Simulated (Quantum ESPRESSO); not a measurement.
## ScAs: zone-centre phonons under several settings

```
As Sc
1.0
     0.00000    2.73200    2.73200
     2.73200    0.00000    2.73200
     2.73200    2.73200    0.00000
As Sc
1 1
Direct
  0.50000 0.50000 0.50000
  0.00000 0.00000 0.00000
```

All runs used Quantum ESPRESSO 7.5; k mesh 8 × 8 × 8; relaxed cell; no spin polarisation.

```tsv
level	potentials	cutoff (eV)	occupations	volume (Å³/atom)	lowest optical mode without the field (cm⁻¹)
PBEsol	GBRV 1.5 PBEsol	612	gaussian, width 0.136 eV	?	?
PBE	SG15 PBE 1.2	952	gaussian, width 0.2 eV	20.63	234
LDA	GBRV 1.5 LDA	612	gaussian, width 0.2 eV	19.24	258
```

Question: What stands in the row left open?

Answer: Volume 19.85 Å³/atom; lowest optical mode without the field 248 cm⁻¹.

Wall times: PBEsol phonon run, 3.2 min; LDA phonon run, 3.4 min; PBE phonon run, 5 min. They ran on one thread of Arm Neoverse V1. This isn't a like-for-like benchmark. The hosts were shared, so the times are rough.
